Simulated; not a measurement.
**Li₃BN₂ — electric field gradients**

The cell is a computed structure from the Materials Project (it need not be an observed phase) whose atoms were relaxed with PBE, the cell held.

```cif
data_Li3BN2
_symmetry_space_group_name_H-M 'I4_1/amd:1'
_symmetry_Int_Tables_number 141
_cell_length_a 6.6323
_cell_length_b 6.6323
_cell_length_c 10.3694
_cell_angle_alpha 90.000
_cell_angle_beta 90.000
_cell_angle_gamma 90.000
loop_
_atom_site_label
_atom_site_type_symbol
_atom_site_symmetry_multiplicity
_atom_site_Wyckoff_symbol
_atom_site_fract_x
_atom_site_fract_y
_atom_site_fract_z
Li1 Li 8 e 0.0000 0.0000 0.6255
Li5 Li 16 g 0.2756 0.2756 0.5000
B B 8 e 0.0000 0.0000 0.8530
N N 16 h 0.5000 0.7033 0.3484
```

One atom of each set is listed; the run and its k-mesh use a cell of 24 atoms with edges of 6.99, 6.99, 6.99 Å.

The numbers come from a DFT calculation (PBE, plane waves and PAW, scalar-relativistic, 420 eV cutoff, Γ-centred 6×6×6 k-points, Fermi–Dirac smearing 0.02 eV).

V_zz is the principal component of the electric field gradient with the largest magnitude, η = (V_xx − V_yy)/V_zz and C_Q = eQV_zz/h. ν_Q = 3|C_Q|/[2I(2I − 1)].

Li-6: I = 1, Q = -0.8080 mb; B-11: I = 3/2, Q = 40.59 mb; ¹⁴N: I = 1, Q = 20.44 mb. Nuclear quadrupole moments: year-2017 set (Pyykkö).

(1) Give the quadrupolar parameters of the distinct sites.

## Answers

(1) 

```
site  atoms                                                   first shell  C_Q (MHz)     η  ν_Q (MHz)
 Li1      4            2 N at 1.99 Å, angle 164°; also 4 N at 2.68–3.04 Å      0.010  0.07      0.014
 Li5      8                                            4 N at 2.10–2.17 Å      0.001  0.46      0.001
   B      4          2 N at 1.35 Å, angle 176°; also 11 Li at 2.36–3.32 Å      -3.27  0.02       1.63
   N      8  1 B at 1.35 Å, 5 Li at 1.99–2.17 Å; also 2 Li at 2.68–3.04 Å      0.499  0.05      0.749
```

At Li1 and B V_zz points along the line of its two bonds (within 1°) in each case.

With these PAW files V_zz is typically within 2 to 3 % of all-electron values, but misses above 10 % occur on Li.

Cost: the run behind this (24 atoms in its input) took 65 s (wall time) on one thread of Arm Neoverse V2. The command was `dft run input.yaml --threads 1 --pin off --max-ram 2560MiB --backend cpu --events-out ev --progress --plain --runs-dir out`. The host was shared, so the time is rough. The program was a development build.
